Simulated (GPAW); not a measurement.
# CdCl2 (R-3m) in GPAW: single point with LDA

Aim: the single point of CdCl2 with LDA.

Everything below comes from runs of GPAW 26.7.0. Logs are shortened: lines on timing, memory, paths and dates and some standing lists are left out, and cuts for length are marked. The log counts tension as positive stress, the text compression.

**1. Starting point**

Symmetry: R-3m, No. 166, trigonal system. Conventional cell: a = 3.850 Å, b = 3.850 Å, c = 17.460 Å, α = 90.00°, β = 90.00°, γ = 120.00°. Cd (site symmetry -3m) is surrounded by 6 Cl at 2.66 Å. Cl (site symmetry 3m) is surrounded by 3 Cd at 2.66 Å.

**2. Single point, LDA**

Input file run.py:

```python
from ase import Atoms
from ase.dft.bandgap import bandgap
from ase.io import write
from ase.units import GPa
from gpaw import GPAW, PW

atoms = Atoms(['Cd', 'Cl', 'Cl'],
              cell=[[1.925, 1.1113992682, 5.82],
                    [-1.925, 1.1113992682, 5.82],
                    [0.0, -2.2227985364, 5.82]],
              scaled_positions=[[0.0, 0.0, 0.0],
                                [0.75, 0.75, 0.75],
                                [0.25, 0.25, 0.25]],
              pbc=True)

calc = GPAW(mode=PW(450),
            xc='LDA',
            kpts={'size': (7, 7, 7), 'gamma': True},
            occupations={'name': 'fermi-dirac', 'width': 0.05},
            nbands=24,
            maxiter=120,
            txt='gpaw.txt')
atoms.calc = calc
energy = atoms.get_potential_energy()
forces = atoms.get_forces()
stress = atoms.get_stress()
calc.write('gs.gpw')
write('result.traj', atoms)
print(f'Energy: {energy:.6f} eV')
print('Forces (eV/A):')
print(forces.round(4))
print('Stress (GPa):', (stress / GPa).round(3))
print('Fermi level:', round(calc.get_fermi_level(), 4), 'eV')
print(f'Gap: {bandgap(calc)[0]:.4f} eV, direct: {bandgap(calc, direct=True)[0]:.4f} eV')
```

Potentials or basis: the program's PAW data sets (release 1.2.1) made for this functional, pw.

The run is started by

```sh
$ OMP_NUM_THREADS=1 python run.py
```

gpaw.txt:

```text
__  _  _
 | _ |_)|_||  |
 |__||  | ||/\| - 26.7.0

Input parameters:
  mode=PW(ecut=450.00000000000006),
  kpts=MonkhorstPack(size=(7, 7, 7), gamma=True),
  maxiter=120,
  nbands=24,
  occupations=Occupations(name='fermi-dirac', width=0.05),
  xc=XC(name='LDA')

Diagonalizing LCAO Hamiltonian
Converting LCAO to pw mode

       Cl

       Cl

       Cd

Atoms  # Å, Bohr magnetons
|   | symbol |        x |        y |         z |    initial magnetic moments |
|---|--------|----------|----------|-----------|-----------------------------|
| 0 |     Cd | 0.000000 | 0.000000 |  0.000000 | ( 0.0000,  0.0000,  0.0000) |
| 1 |     Cl | 0.000000 | 0.000000 | 13.095000 | ( 0.0000,  0.0000,  0.0000) |
| 2 |     Cl | 0.000000 | 0.000000 |  4.365000 | ( 0.0000,  0.0000,  0.0000) |

Unit cell  # Å
| periodic |         x |         y |        z |  lengths |    angles |
|----------|-----------|-----------|----------|----------|-----------|
|      yes |  1.925000 |  1.111399 | 5.820000 | 6.230027 | 35.996439 |
|      yes | -1.925000 |  1.111399 | 5.820000 | 6.230027 | 35.996439 |
|      yes |  0.000000 | -2.222799 | 5.820000 | 6.230027 | 35.996439 |

Number of symmetries: 12
Symmetry operations  # r_c * U_cc + t_c -> r_c
|    | kind |            matrix            |
|----|------|------------------------------|
|  0 |  E   |  1, 0, 0,  0, 1, 0,  0, 0, 1 |
|  1 |  σ   |  1, 0, 0,  0, 0, 1,  0, 1, 0 |
|  2 |  σ   |  0, 1, 0,  1, 0, 0,  0, 0, 1 |
|  3 |  C3  |  0, 1, 0,  0, 0, 1,  1, 0, 0 |
|  4 |  C3  |  0, 0, 1,  1, 0, 0,  0, 1, 0 |
|  5 |  σ   |  0, 0, 1,  0, 1, 0,  1, 0, 0 |
|  6 |  C2  |  0, 0,-1,  0,-1, 0, -1, 0, 0 |
|  7 |  S6  |  0, 0,-1, -1, 0, 0,  0,-1, 0 |
|  8 |  S6  |  0,-1, 0,  0, 0,-1, -1, 0, 0 |
|  9 |  C2  |  0,-1, 0, -1, 0, 0,  0, 0,-1 |
| 10 |  C2  | -1, 0, 0,  0, 0,-1,  0,-1, 0 |
| 11 |  i   | -1, 0, 0,  0,-1, 0,  0, 0,-1 |

BZ-sampling:
  Number of BZ points: 343
  Number of IBZ points: 44

  Monkhorst-Pack size: [7, 7, 7]
  Monkhorst-Pack shift: [0, 0, 0]

K-points  # in reciprocal-cell coordinates
|     |                                coordinates |     weight |
|-----|--------------------------------------------|------------|
|   0 | (  0.00000000,   0.00000000,   0.00000000) | 0.00291545 |
|   1 | (  0.14285714,   0.00000000,  -0.14285714) | 0.01749271 |
|   2 | (  0.14285714,   0.00000000,   0.00000000) | 0.01749271 |
|   3 | (  0.14285714,   0.14285714,  -0.14285714) | 0.01749271 |
|   4 | (  0.14285714,   0.14285714,   0.00000000) | 0.01749271 |
|   5 | (  0.14285714,   0.14285714,   0.14285714) | 0.00583090 |
|   6 | (  0.28571429,  -0.14285714,  -0.14285714) | 0.01749271 |
|   7 | (  0.28571429,   0.00000000,  -0.28571429) | 0.01749271 |
|   8 | (  0.28571429,   0.00000000,  -0.14285714) | 0.03498542 |
|   9 | (  0.28571429,   0.00000000,   0.00000000) | 0.01749271 |
| ... |                                            |            |
|  43 | (  0.42857143,   0.42857143,   0.42857143) | 0.00583090 |

Plane wave coefficients: 1647
Cutoff: 450.00000000000006 eV

Spin-components: 1 (collinear spins)
Bands:           24
Projectors:      16
Spin-degeneracy: 2
Datatype:        complex128

Parallelization:
  kpt:    1
  domain: 1
  band:   1

Density:
  Valence electrons: 26.0
  Components: 1
  Grid points: [32 32 32]
  Charge: 0.0  # |e|

Potential:
  Grid points: [32 32 32]

species:
  Cd:
    name:    Cadmium
    Z:       48.0
    valence: 12
    core:    36
    charge:  0.0  # [|e|]
    compensation charges:
      type: gauss
      rc: 0.38  # [Å]
      lmax: 2
    cutoffs:
      filter: 2.12  # [Å]
      core: 2.62  # [Å]
    projectors
    | kind |    occ | energy [eV] | rcut [Å] |
    |------|--------|-------------|----------|
    |   5s |  2.000 |      -5.950 |    1.191 |
    |   5p |  0.000 |      -1.328 |    1.228 |
    |   4d | 10.000 |     -11.904 |    1.164 |
    |    s |        |      21.261 |    1.191 |
    |    p |        |      25.883 |    1.228 |
    |    d |        |      15.307 |    1.164 |

    Using partial waves for Cd as LCAO basis

  Cl:
    name:    Chlorine
    Z:       17.0
    valence: 7
    core:    10
    charge:  0.0  # [|e|]
    compensation charges:
      type: gauss
      rc: 0.25  # [Å]
      lmax: 2
    cutoffs:
      filter: 1.40  # [Å]
      core: 1.49  # [Å]
    projectors
    | kind |    occ | energy [eV] | rcut [Å] |
    |------|--------|-------------|----------|
    |   3s |  2.000 |     -20.688 |    0.794 |
    |   3p |  5.000 |      -8.701 |    0.794 |
    |    s |        |       6.523 |    0.794 |
    |    p |        |      18.511 |    0.794 |
    |    d |        |       0.000 |    0.794 |

    Using partial waves for Cl as LCAO basis

Reference energy: -177074.225918  # eV

eigensolver:
  PPCG
  Converge bands: occupied
  niter=2

density mixing:
  MSR1-Mixer
  Pratt-step length: 0.05
  Maximum mixing coefficient: 0.75
  Old densities: 10
  SVD Regularization: 0.005
  Good broyden scale: 1.0
  Trust region scale: 1.0
  Backstep threshold: 4.0
  History deletion threshold: 6.0
  Fourier metric: weight=20.0, sigma=0.015

occupation numbers:
  Fermi-Dirac:
    width: 0.0500  # eV

poisson solver:
  ecut: 3600.0000000000005  # eV

xc functional:
  name: None

convergence criteria:
- Maximum [total energy] change in last 3 cyles: 0.0005 eV / valence electron
- Maximum integral of absolute [dens]ity change: 0.0001 electrons / valence electron
- Maximum integral of absolute [eigenst]ate change: 4e-08 eV^2 / valence electron
maximum number of iterations: 120

SCF iterations
|iter     | |      energy | eigst |  dens |
|---------|-|-------------|-------|-------|
|iter:   1| |   -9.904201 | -0.63 |       |
|iter:   2| |   -9.776607 | -2.08 | -1.23 |
|iter:   3| |   -9.324175 | -1.50 | -1.27 |
|iter:   4| |   -9.313116 | -3.43 | -1.81 |
|iter:   5| |   -9.312261c| -4.27 | -2.33 |
|iter:   6| |   -9.312230c| -5.37 | -2.94 |
|iter:   7| |   -9.312227c| -6.76 | -3.60 |
|iter:   8| |   -9.312227c| -7.80c| -4.13c|

Converged in 8 steps
Energy contributions relative to reference atoms: (reference = -177074.225918)

Energy contributions:
  Kinetic:          16.307327
  Coulomb:         -15.020153
  Zero:              0.042099
  External:          0.000000
  Xc:              -10.641500
  Entropy:          -0.000000
  Spinorbit:         0.000000
  ----------------------------
  Free energy:      -9.312227
  Extrapolated:     -9.312227

dipole moment: (0.000000, -0.000000, -57.264899)  # |e|*Ang

Fermi level: 2.659
Eigenvalues  # (at kpt = [0.000, 0.000, 0.000])
| band index |      eig [eV] | occ [0-2] |
|------------|---------------|-----------|
|          0 |       -12.558 |     2.000 |
|        ... |               |           |
|          5 |        -4.949 |     2.000 |
|          6 |        -4.949 |     2.000 |
|          7 |        -1.987 |     2.000 |
|          8 |         0.505 |     2.000 |
|          9 |         0.505 |     2.000 |
|         10 |         0.936 |     2.000 |
[... 8 lines left out ...]
|         19 |        12.677 |     0.000 |
|         20 |        13.776 |     0.000 |
|        ... |               |           |
|         23 |        15.932 |     0.000 |

Gap: 3.077 eV
Transition (v -> c):
  (s=0, k=40, n=12, [0.43, 0.43, 0.00]) -> (s=0, k=0, n=13, [0.00, 0.00, 0.00])
Direct/indirect transitions are different
Direct gap: 3.296 eV
Transition at: (s=0, k=0, n=12, [0.00, 0.00, 0.00])

Forces  # eV/Ang
|        x |        y |        z |
|----------|----------|----------|
| -0.00000 |  0.00000 |  0.00000 |  # Cd   0
| -0.00000 | -0.00000 | -0.46635 |  # Cl   1
|  0.00000 |  0.00000 |  0.46635 |  # Cl   2

Stress tensor  # eV/Ang^3
|         x |        y |         z |
|-----------|----------|-----------|
|  0.029201 | 0.000000 | -0.000000 |
|  0.000000 | 0.029201 |  0.000000 |
| -0.000000 | 0.000000 |  0.026789 |

# Writing to gs.gpw (mode='')
```

It took 19 s on 1 thread of Intel Xeon 6975P-C (Granite Rapids), shared host; peak memory 0.2 GiB.

What came out:

* Free energy: -9.3122 eV
* Pressure: -4.5 GPa
* Largest force: 0.466 eV/Å
* Band gap on the k mesh: 3.08 eV, indirect (least direct gap 3.30 eV)

Forces in eV/Å, atoms in the order of the input:
```
Cd   0.000  0.000  0.000
Cl   0.000  0.000 -0.466
Cl   0.000  0.000  0.466
```

Caveat: the cutoff is short for stress and forces, so pressures can be off by a GPa or more; an odd mesh through Γ misses points on the zone boundary, where band edges often lie; the cell's inner coordinates are idealised or old, which leaves forces on the atoms; the program warned that so skewed a cell can give wrong results. As with any semilocal functional, this LDA gap is likely too small.
